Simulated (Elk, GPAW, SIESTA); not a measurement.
## YN: 3 runs at one level of theory

```
CELL_PARAMETERS angstrom
0.00000 2.43850 2.43850
2.43850 0.00000 2.43850
2.43850 2.43850 0.00000
ATOMIC_POSITIONS crystal
Y 0.00000 0.00000 0.00000
N 0.50000 0.50000 0.50000
```

Alike in all runs: task band structure; functional PBE; k mesh 9 × 9 × 9; occupations fermi-dirac, width 0.05 eV; no spin polarisation; no spin-orbit coupling. Pressure is positive in compression and, in plane waves, holds the error of the finite cutoff. Gaps are the smaller of the mesh's and the band path's.

| program and potentials | plane-wave cutoff (eV) | notes | band gap (eV) | pressure (GPa) |
| --- | --- | --- | --- | --- |
| SIESTA, files PseudoDojo sr-pbe-0.4.1-standard, DZP (energy shift 0.003 Ry; two zetas on semicore shells) | - | atomic basis | 0.05 | 4.58 |
| Elk, all-electron APW+lo | - | - | ? | - |
| GPAW, GPAW PAW data sets (gpaw-data 1.2.1) | 800 | - | 0.20 | 1.73 |

Estimate from the other rows what the run with Elk, all-electron APW+lo gave.

Band gap 0.18 eV. The other rows, which needn't bracket it: band gap 0.05 to 0.20; pressure 1.73 to 4.58.

Wall-clock times with 2 atoms in the input: PBE band structure in GPAW, 43 s on one thread of Arm Neoverse V2. The hosts were shared with other jobs.
